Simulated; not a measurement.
SnS: gradients before and after relaxing the atoms

Start: a Materials Project structure (computed, not necessarily an observed phase), atoms as given.

```cif
data_SnS
_symmetry_space_group_name_H-M 'Pnma'
_symmetry_Int_Tables_number 62
_cell_length_a 11.3920
_cell_length_b 3.9569
_cell_length_c 4.5328
_cell_angle_alpha 90.000
_cell_angle_beta 90.000
_cell_angle_gamma 90.000
loop_
_atom_site_label
_atom_site_type_symbol
_atom_site_symmetry_multiplicity
_atom_site_Wyckoff_symbol
_atom_site_fract_x
_atom_site_fract_y
_atom_site_fract_z
Sn Sn 4 c 0.6216 0.2500 0.3695
S S 4 c 0.3475 0.2500 0.0106
```

One atom of each set is listed.

Level of theory: DFT, r2SCAN, plane waves and PAW, scalar-relativistic, 500 eV cutoff, Γ-centred 3×8×7 k-points, Fermi–Dirac smearing 0.01 eV.

The largest force at the start is 0.027 eV/Å. Relaxing the ions at fixed cell moves them by 0.013 Å at most (atom 4, Sn) and 0.010 Å rms.

```tsv
site	moved (Å)	first shell before	first shell after	V_zz before (10²¹ V/m²)	η before
Sn	0.013	3 S at 2.63–2.65 Å	3 S at 2.64 Å	-13.79	0.29
S	0.007	3 Sn at 2.63–2.65 Å	3 Sn at 2.64 Å	-4.44	0.05
```

Question: What are V_zz and η after the relaxation?

Answer: 

```json
{"site": "Sn", "V_zz after": "-13.59", "η after": "0.33", "change of V_zz": "+0.20"}
{"site": "S", "V_zz after": "-4.48", "η after": "0.01", "change of V_zz": "-0.04"}
```

The largest change of V_zz is on Sn, from -13.79 to -13.59. In per cent, |V_zz| changes by -1 on Sn, +1 on S (all sites that start above 0.5).

Without spin–orbit coupling (the program notes it for Sn) the gradients can shift by some per cent, and by up to a factor of two, as the program warns. With these PAW files V_zz is typically within 2 to 3 % of all-electron values, but misses above 10 % occur on Sn.

Of two timed runs behind this (inputs of 8 atoms), the shorter needed 2.5 min of wall time and the longer 6.8 min, on one thread of Arm Neoverse N1. Launch command: `dft run input.yaml --threads 1 --pin off --max-ram 3072MiB --backend cpu --events-out ev --progress --plain --runs-dir out`. The hosts were shared with other jobs. The program was a development build.
